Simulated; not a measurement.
A run of the program is set up as follows.

The input input.yaml:

```yaml
crystal:
  lattice:
    - [3.905, 0.0, 0.0]
    - [0.0, 3.905, 0.0]
    - [0.0, 0.0, 3.905]
  atoms:
    - { symbol: Eu, position: [0.0, 0.0, 0.0], spin: 7.0 }
    - { symbol: Ti, position: [0.5, 0.5, 0.5], spin: 1.0 }
    - { symbol: O, position: [0.5, 0.0, 0.5] }
    - { symbol: O, position: [0.0, 0.5, 0.5] }
    - { symbol: O, position: [0.5, 0.5, 0.0] }
hamiltonian:
  xc: pbe
  pseudopotentials: { kind: paw }
  dispersion: d3bj
magnetization:
  spin_polarized: true
kpoints:
  mp_grid: { grid: [7, 7, 7] }
scf:
  occupations: { method: fermi_dirac, width: 0.05 }
output:
  forces: true
  stress: true
  write_density: true
  write_potential: true
  elf: true
  volumetric_format: npy
relax:
  f_tol: 0.01
  max_steps: 40
  cell: { stress_tol: 0.05 }
```

Potentials or basis: built-in PAW.

Launch:

```console
$ dft run input.yaml --threads 2 --pin off --max-ram 5632MiB --backend cpu --events-out ev --progress --plain --runs-dir out
```

(1) Estimate the band gap on the k mesh.

(2) Estimate the site moments.

(3) Predict the relaxed volume.

Answers

(1) none (metal or under the smearing width).

(2) Eu +6.63; Ti +0.07; O -0.02 μB.

(3) 11.86 Å³/atom.

Caveat: the pressure holds a Pulay correction of +0.7 GPa for the finite cutoff; spin-orbit coupling is left out, which moves the levels of the heavy elements; a cell with one magnetic atom can't hold antiferromagnetic order, which such compounds often take; without U or exact exchange the f levels are misplaced, which can close gaps and shift moments and volumes; pairwise dispersion overbinds metals, which lowers pressure and volume.

The PBE+D3(BJ) cell relaxation behind this (5 atoms in its input) needed 33 s (wall time) on 2 threads of Intel Xeon at 2.5 GHz (Skylake/Cascade Lake), with a peak memory of 0.45 GiB. The host was shared, and the program was a development build.
